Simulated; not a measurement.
**What a change of settings does to a run on HgPd**

The cell comes from COD entry 1537801, which wasn't checked; take it as a given geometry. The listed cell was then made from it by scaling, straining or moving an atom.

First run: DFT, PBE, PAW with the program's default frozen-core files, scalar-relativistic.

Command: `dft run input.yaml --threads 1 --pin off --max-ram 2048MiB --backend cpu --events-out ev --progress --plain --runs-dir out` The run took about 5.9 s on 1 thread of a shared machine.

```yaml
crystal:
  lattice:
    - [3.0698249267, 0.0, 0.0]
    - [0.0, 3.0698249267, 0.0]
    - [0.0, 0.0, 3.7405845189]
  atoms:
    - { symbol: Hg, position: [0.0, 0.0, 0.0] }
    - { symbol: Pd, position: [0.5, 0.5, 0.5] }
kpoints:
  mp_grid: { grid: [11, 11, 9] }
scf:
  occupations: { method: fermi_dirac, width: 0.05 }
hamiltonian:
  xc: pbe
  pseudopotentials: { kind: paw }
output:
  forces: true
  stress: true
  eigenvalues: true
  efg: { contact_densities: true }
```

Result: converged; pressure 2.59 GPa; no gap on the k mesh; 6 SCF iterations.

Spin polarisation is left out, and whether a magnetic state lies lower isn't shown here.

Spin–orbit coupling is left out, though it moves levels of the heavy atoms by tenths of an eV or more.

The input is then changed:

```diff
@@ -14,4 +14,5 @@
   xc: pbe
   pseudopotentials: { kind: paw }
+  hubbard: { sites: [{ species: Pd, l: d, u_eff: 8.0 }], double_counting: fll }
 output:
   forces: true
@@ -19,3 +20,7 @@
   eigenvalues: true
   efg: { contact_densities: true }
+  write_density: true
+  write_potential: true
+  elf: true
+  volumetric_format: npy
```

Q: Predict the outcome of the changed run.

A: It converged; pressure 3.83 GPa; no gap on the k mesh; 8 SCF iterations.
